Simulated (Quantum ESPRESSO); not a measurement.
# LaBi (Fm-3m) in Quantum ESPRESSO: equation of state

Aim: energy against volume of LaBi in PBE, for its equilibrium volume and stiffness.

Program: Quantum ESPRESSO 7.5. These are calculated values, not measurements. Logs are shortened: lines on timing, memory, paths and dates and some standing lists are left out, and cuts for length are marked.

**Measured values to compare with.**

“Tuning the electronic and the crystalline structure of LaBi by pressure”, 2016, arxiv:1607.03560 reports, for a powder of LaBi: bulk modulus 52 ± 1 GPa.

The runs below are set against these values where they give the same quantity.

## (1) The structure

It takes space group Fm-3m (No. 225, cubic). Conventional cell: a = 6.565 Å, b = 6.565 Å, c = 6.565 Å, α = 90.00°, β = 90.00°, γ = 90.00°. Bi (site symmetry m-3m) is surrounded by 6 La at 3.28 Å. La (site symmetry m-3m) is surrounded by 6 Bi at 3.28 Å.

## (2) Single point, PBE, 33.25 Å³/atom

File pw.in:

```
&CONTROL
  calculation = 'scf'
  prefix = 'pwscf'
  outdir = './tmp'
  pseudo_dir = './pseudo'
  tprnfor = .true.
  tstress = .true.
  disk_io = 'nowf'
/
&SYSTEM
  ibrav = 0
  nat = 2
  ntyp = 2
  ecutwfc = 55
  ecutrho = 440
  nbnd = 20
  occupations = 'smearing'
  smearing = 'fd'
  degauss = 0.00367493
/
&ELECTRONS
  conv_thr = 4d-10
  electron_maxstep = 120
  mixing_beta = 0.5
/
ATOMIC_SPECIES
Bi   208.9804 Bi_pbe_v1.uspp.F.UPF
La   138.9055 La.paw.z_11.atompaw.wentzcovitch.v1.2.upf
CELL_PARAMETERS angstrom
   0.0000000000    3.2154914019    3.2154914019
   3.2154914019    0.0000000000    3.2154914019
   3.2154914019    3.2154914019    0.0000000000
ATOMIC_POSITIONS crystal
Bi     0.5000000000    0.5000000000    0.5000000000
La     0.0000000000    0.0000000000    0.0000000000
K_POINTS automatic
7 7 7 0 0 0
```

Potentials or basis: SSSP 1.3 efficiency PBE.

The run is started by

```console
> OMP_NUM_THREADS=1 pw.x -in pw.in > pw.out
```

pw.out:

```text
This program is part of the open-source Quantum ESPRESSO suite
     for quantum simulation of materials; please cite
         "P. Giannozzi et al., J. Phys.:Condens. Matter 21 395502 (2009);
         "P. Giannozzi et al., J. Phys.:Condens. Matter 29 465901 (2017);
         "P. Giannozzi et al., J. Chem. Phys. 152 154105 (2020);
     in publications or presentations arising from this work. More details at

     file La.paw.z_11.atompaw.wentzcovitch.v1.2.upf: wavefunction(s)  6S 0P 5D 0D 4F 0F renormalized
     Message from routine setup:
     using ibrav=0 with symmetry is DISCOURAGED, use correct ibrav instead

     G-vector sticks info
     --------------------
     sticks:   dense  smooth     PW     G-vecs:    dense   smooth      PW
     Sum        2233    1123    313                70049    24693    3839

     Using Slab Decomposition

     bravais-lattice index     =            0
     lattice parameter (alat)  =       8.5933  a.u.
     unit-cell volume          =     448.7130 (a.u.)^3
     number of atoms/cell      =            2
     number of atomic types    =            2
     number of electrons       =        26.00
     number of Kohn-Sham states=           20
     kinetic-energy cutoff     =      55.0000  Ry
     charge density cutoff     =     440.0000  Ry
     scf convergence threshold =      4.0E-10
     mixing beta               =       0.5000
     number of iterations used =            8  plain     mixing
     Exchange-correlation= SLA PW PBX PBC
                           (   1   4   3   4   0   0   0)

     celldm(1)=   8.593325  celldm(2)=   0.000000  celldm(3)=   0.000000
     celldm(4)=   0.000000  celldm(5)=   0.000000  celldm(6)=   0.000000

     crystal axes: (cart. coord. in units of alat)
               a(1) = (   0.000000   0.707107   0.707107 )
               a(2) = (   0.707107   0.000000   0.707107 )
               a(3) = (   0.707107   0.707107   0.000000 )

     reciprocal axes: (cart. coord. in units 2 pi/alat)
               b(1) = ( -0.707107  0.707107  0.707107 )
               b(2) = (  0.707107 -0.707107  0.707107 )
               b(3) = (  0.707107  0.707107 -0.707107 )

     PseudoPot. # 1 for Bi read from file:
     Bi_pbe_v1.uspp.F.UPF
     Pseudo is Ultrasoft + core correction, Zval = 15.0
     Generated by new atomic code, or converted to UPF format
     Using radial grid of  899 points,  6 beta functions with:
                l(1) =   0
                l(2) =   0
                l(3) =   1
                l(4) =   1
                l(5) =   2
                l(6) =   2
     Q(r) pseudized with  6 coefficients,  rinner =    1.000   1.000   1.000
                                                       1.000   1.000

     PseudoPot. # 2 for La read from file:
     La.paw.z_11.atompaw.wentzcovitch.v1.2.upf
     Pseudo is Projector augmented-wave + core cor, Zval = 11.0
     Generated using ATOMPAW code
     Shape of augmentation charge: BESSEL
     Using radial grid of 1101 points,  8 beta functions with:
                l(1) =   0
                l(2) =   0
                l(3) =   1
                l(4) =   1
                l(5) =   2
                l(6) =   2
                l(7) =   3
                l(8) =   3
     Q(r) pseudized with 0 coefficients

     atomic species   valence    mass     pseudopotential
     Bi               15.00   208.98040     Bi( 1.00)
     La               11.00   138.90550     La( 1.00)

     48 Sym. Ops., with inversion, found

   Cartesian axes

     site n.     atom                  positions (alat units)
         1        Bi     tau(   1) = (   0.7071068   0.7071068   0.7071068  )
         2        La     tau(   2) = (   0.0000000   0.0000000   0.0000000  )

     number of k points=    20  Fermi-Dirac smearing, width (Ry)=  0.0037
                       cart. coord. in units 2pi/alat
        k(    1) = (   0.0000000   0.0000000   0.0000000), wk =   0.0058309
        k(    2) = (   0.1010153   0.1010153  -0.1010153), wk =   0.0466472
        k(    3) = (   0.2020305   0.2020305  -0.2020305), wk =   0.0466472
        k(    4) = (   0.3030458   0.3030458  -0.3030458), wk =   0.0466472
        k(    5) = (   0.2020305  -0.0000000   0.0000000), wk =   0.0349854
        k(    6) = (   0.3030458   0.1010153  -0.1010153), wk =   0.1399417
[... 12 lines left out ...]
        k(   19) = (  -0.1010153  -0.5050763   0.7071068), wk =   0.1399417
        k(   20) = (  -0.0000000  -0.4040610   0.6060915), wk =   0.1399417

     Dense  grid:    70049 G-vectors     FFT dimensions: (  60,  60,  60)

     Smooth grid:    24693 G-vectors     FFT dimensions: (  45,  45,  45)

     Check: negative core charge=   -0.000002

     Initial potential from superposition of free atoms

     starting charge      24.9914, renormalised to      26.0000

     negative rho (up, down):  4.318E-02 0.000E+00
     Starting wfcs are   41 randomized atomic wfcs

     Self-consistent Calculation

     iteration #  1     ecut=    55.00 Ry     beta= 0.50
     Davidson diagonalization with overlap
     ethr =  1.00E-02,  avg # of iterations =  2.1

     negative rho (up, down):  4.273E-02 0.000E+00
[... 28 lines left out ...]
     total energy              =    -643.65009624 Ry
     estimated scf accuracy    <       0.00061382 Ry

     iteration #  5     ecut=    55.00 Ry     beta= 0.50
     Davidson diagonalization with overlap
     c_bands:  1 eigenvalues not converged
     ethr =  2.36E-06,  avg # of iterations =  7.7

     negative rho (up, down):  4.603E-02 0.000E+00

     total energy              =    -643.65030029 Ry
     estimated scf accuracy    <       0.00029526 Ry
[... 25 lines left out ...]
     total energy              =    -643.65035968 Ry
     estimated scf accuracy    <          1.0E-08 Ry

     iteration #  9     ecut=    55.00 Ry     beta= 0.50
     Davidson diagonalization with overlap
     c_bands:  1 eigenvalues not converged
     ethr =  3.84E-11,  avg # of iterations =  7.6

     negative rho (up, down):  4.597E-02 0.000E+00

     total energy              =    -643.65035971 Ry
     estimated scf accuracy    <          4.1E-09 Ry
[... 19 lines left out ...]
     iteration # 12     ecut=    55.00 Ry     beta= 0.50
     Davidson diagonalization with overlap
     ethr =  1.19E-11,  avg # of iterations =  4.7

     negative rho (up, down):  4.597E-02 0.000E+00

     End of self-consistent calculation

          k = 0.0000 0.0000 0.0000 (  3119 PWs)   bands (ev):

   -21.3174 -10.5392 -10.5392 -10.4785 -10.4785 -10.4785  -4.9709  -4.9709
    -4.9709   0.5787  11.5363  11.5363  11.5363  12.4542  12.4542  12.4542
    13.1869  13.3440  13.3440  13.6448

          k = 0.1010 0.1010-0.1010 (  3077 PWs)   bands (ev):
[... 85 lines left out ...]
   -21.2909 -10.5381 -10.5232 -10.4820 -10.4649 -10.4639  -5.2360  -5.1248
    -5.0587   1.1342   9.6450  10.0151  10.6540  11.6338  13.3813  13.4161
    13.4819  13.4965  13.6044  13.7582

          k = 0.4041 0.2020 0.0000 (  3080 PWs)   bands (ev):

   -21.2975 -10.5560 -10.5410 -10.4790 -10.4709 -10.4698  -5.2355  -5.0636
    -4.9580   1.3616   8.6713   9.9750  10.1920  12.3494  13.3263  13.3716
    13.4286  13.5368  13.5778  13.6633

          k =-0.2020-0.4041 0.6061 (  3094 PWs)   bands (ev):
[... 13 lines left out ...]
   -21.2903 -10.5524 -10.5269 -10.4760 -10.4720 -10.4642  -5.1936  -5.1775
    -5.0380   1.3677   9.1405   9.7004   9.8938  12.7415  13.1386  13.4259
    13.4600  13.5360  13.6046  13.6285

     the Fermi energy is    11.1815 ev

!    total energy              =    -643.65035971 Ry
     estimated scf accuracy    <          5.2E-11 Ry
     smearing contrib. (-TS)   =      -0.00022803 Ry
     internal energy E=F+TS    =    -643.65013168 Ry

     The total energy is F=E-TS. E is the sum of the following terms:
     one-electron contribution =     -56.29850196 Ry
     hartree contribution      =      44.33011414 Ry
     xc contribution           =     -77.94799614 Ry
     ewald contribution        =    -160.12562836 Ry
     one-center paw contrib.   =    -393.60811936 Ry

     convergence has been achieved in  12 iterations

     negative rho (up, down):  4.597E-02 0.000E+00

     Forces acting on atoms (cartesian axes, Ry/au):

     atom    1 type  1   force =     0.00000000    0.00000000   -0.00000000
     atom    2 type  2   force =    -0.00000000   -0.00000000    0.00000000

     Total force =     0.000000     Total SCF correction =     0.000000

     Computing stress (Cartesian axis) and pressure

     negative rho (up, down):  4.597E-02 0.000E+00
          total   stress  (Ry/bohr**3)                   (kbar)     P=       62.39
   0.00042414   0.00000000  -0.00000000           62.39        0.00       -0.00
   0.00000000   0.00042414   0.00000000            0.00       62.39        0.00
  -0.00000000   0.00000000   0.00042414           -0.00        0.00       62.39

=------------------------------------------------------------------------------=
   JOB DONE.
=------------------------------------------------------------------------------=
```

Wall time 91 s (1 thread of AMD EPYC 7R43 (Zen 3), shared host); peak memory 0.72 GiB.

What came out:

```
Free energy            : -8757.3093 eV
Pressure               : 6.2 GPa
Band gap on the k mesh : none (metal or under the smearing width)
```

Caveat: spin-orbit coupling is left out, which moves the levels of the heavy elements.

## (3) Single point, PBE, 33.95 Å³/atom

Changes to pw.in since step 2:

```diff
@@ -29,5 +29,5 @@
 CELL_PARAMETERS angstrom
-   0.0000000000    3.2154914019    3.2154914019
-   3.2154914019    0.0000000000    3.2154914019
-   3.2154914019    3.2154914019    0.0000000000
+   0.0000000000    3.2381364536    3.2381364536
+   3.2381364536    0.0000000000    3.2381364536
+   3.2381364536    3.2381364536    0.0000000000
 ATOMIC_POSITIONS crystal
```

Potentials or basis: SSSP 1.3 efficiency PBE.

The run is started by

```console
> OMP_NUM_THREADS=1 pw.x -in pw.in > pw.out
```

It took 93 s on 1 thread of AMD EPYC 7R43 (Zen 3), shared host; peak memory 0.73 GiB.

Results (log left out):

* Free energy: -8757.3583 eV
* Pressure: 4.8 GPa
* Band gap on the k mesh: none (metal or under the smearing width)

Caveat: spin-orbit coupling is left out, which moves the levels of the heavy elements.

## (4) Single point, PBE, 34.66 Å³/atom

Changes to pw.in since step 3:

```diff
@@ -29,5 +29,5 @@
 CELL_PARAMETERS angstrom
-   0.0000000000    3.2381364536    3.2381364536
-   3.2381364536    0.0000000000    3.2381364536
-   3.2381364536    3.2381364536    0.0000000000
+   0.0000000000    3.2604691349    3.2604691349
+   3.2604691349    0.0000000000    3.2604691349
+   3.2604691349    3.2604691349    0.0000000000
 ATOMIC_POSITIONS crystal
```

The run is started by

```console
> OMP_NUM_THREADS=1 pw.x -in pw.in > pw.out
```

Run time: 99 s. Hardware: 1 thread of AMD EPYC 7R43 (Zen 3), shared host; peak memory 0.74 GiB.

Results (log left out):

```yaml
Free_energy: -8757.3948 eV
Pressure: 3.4 GPa
Band_gap_on_the_k_mesh: none (metal or under the smearing width)
```

Caveat: spin-orbit coupling is left out, which moves the levels of the heavy elements.

## (5) Single point, PBE, 35.37 Å³/atom

Changes to pw.in since step 4:

```diff
@@ -29,5 +29,5 @@
 CELL_PARAMETERS angstrom
-   0.0000000000    3.2604691349    3.2604691349
-   3.2604691349    0.0000000000    3.2604691349
-   3.2604691349    3.2604691349    0.0000000000
+   0.0000000000    3.2825000000    3.2825000000
+   3.2825000000    0.0000000000    3.2825000000
+   3.2825000000    3.2825000000    0.0000000000
 ATOMIC_POSITIONS crystal
```

The run is started by

```console
> OMP_NUM_THREADS=1 pw.x -in pw.in > pw.out
```

Run time: 89 s. Hardware: 1 thread of AMD EPYC 7R43 (Zen 3), shared host; peak memory 0.76 GiB.

It converged, with:

```yaml
Free_energy: -8757.4202 eV
Pressure: 2.2 GPa
Band_gap_on_the_k_mesh: none (metal or under the smearing width)
```

Caveat: spin-orbit coupling is left out, which moves the levels of the heavy elements.

## (6) Single point, PBE, 36.08 Å³/atom

Changes to pw.in since step 5:

```diff
@@ -29,5 +29,5 @@
 CELL_PARAMETERS angstrom
-   0.0000000000    3.2825000000    3.2825000000
-   3.2825000000    0.0000000000    3.2825000000
-   3.2825000000    3.2825000000    0.0000000000
+   0.0000000000    3.3042390441    3.3042390441
+   3.3042390441    0.0000000000    3.3042390441
+   3.3042390441    3.3042390441    0.0000000000
 ATOMIC_POSITIONS crystal
```

Potentials or basis: SSSP 1.3 efficiency PBE.

The run is started by

```console
> OMP_NUM_THREADS=1 pw.x -in pw.in > pw.out
```

Wall time 82 s (1 thread of AMD EPYC 7R43 (Zen 3), shared host); peak memory 0.79 GiB.

Results (log left out):

- Free energy: -8757.4354 eV
- Pressure: 1.1 GPa
- Band gap on the k mesh: none (metal or under the smearing width)

Caveat: spin-orbit coupling is left out, which moves the levels of the heavy elements.

## (7) Single point, PBE, 36.78 Å³/atom

Changes to pw.in since step 6:

```diff
@@ -29,5 +29,5 @@
 CELL_PARAMETERS angstrom
-   0.0000000000    3.3042390441    3.3042390441
-   3.3042390441    0.0000000000    3.3042390441
-   3.3042390441    3.3042390441    0.0000000000
+   0.0000000000    3.3256957430    3.3256957430
+   3.3256957430    0.0000000000    3.3256957430
+   3.3256957430    3.3256957430    0.0000000000
 ATOMIC_POSITIONS crystal
```

The run is started by

```console
> OMP_NUM_THREADS=1 pw.x -in pw.in > pw.out
```

Run time: 82 s. Hardware: 1 thread of AMD EPYC 7R43 (Zen 3), shared host; peak memory 0.8 GiB.

Results (log left out):

* Free energy: -8757.4415 eV
* Pressure: 0.1 GPa
* Band gap on the k mesh: none (metal or under the smearing width)

Caveat: spin-orbit coupling is left out, which moves the levels of the heavy elements.

## (8) Single point, PBE, 37.49 Å³/atom

Changes to pw.in since step 7:

```diff
@@ -29,5 +29,5 @@
 CELL_PARAMETERS angstrom
-   0.0000000000    3.3256957430    3.3256957430
-   3.3256957430    0.0000000000    3.3256957430
-   3.3256957430    3.3256957430    0.0000000000
+   0.0000000000    3.3468790896    3.3468790896
+   3.3468790896    0.0000000000    3.3468790896
+   3.3468790896    3.3468790896    0.0000000000
 ATOMIC_POSITIONS crystal
```

The run is started by

```console
> OMP_NUM_THREADS=1 pw.x -in pw.in > pw.out
```

Run time: 96 s. Hardware: 1 thread of AMD EPYC 7R43 (Zen 3), shared host; peak memory 0.82 GiB.

The run converged. Its results:

```
Free energy            : -8757.4393 eV
Pressure               : -0.7 GPa
Band gap on the k mesh : none (metal or under the smearing width)
```

Caveat: spin-orbit coupling is left out, which moves the levels of the heavy elements.

## (9) Equation of state, PBE

Potentials or basis: SSSP 1.3 efficiency PBE.

This step only gathers the single runs of the series.

Results:

```
Equilibrium volume                      : 36.94 Å³/atom
Bulk modulus                            : 48 GPa
Pressure derivative of the bulk modulus : 4.3
```

Energy against volume, from the lowest point:
| volume (Å³/atom) | energy (meV/atom) |
| --- | --- |
| 33.246 | 66.10 |
| 33.954 | 41.61 |
| 34.661 | 23.34 |
| 35.368 | 10.66 |
| 36.076 | 3.05 |
| 36.783 | 0.00 |
| 37.490 | 1.07 |

Caveat: spin-orbit coupling is left out, which moves the levels of the heavy elements.

## (10) Comparison with measurements

Step 9. Against the measured bulk modulus of LaBi, 52 GPa (powder; “Tuning the electronic and the crystalline structure of LaBi by pressure”, 2016, arxiv:1607.03560), the calculated 48 GPa is off by -8.4 %. The fit is for a static lattice scaled at fixed shape and fixed fractional positions.
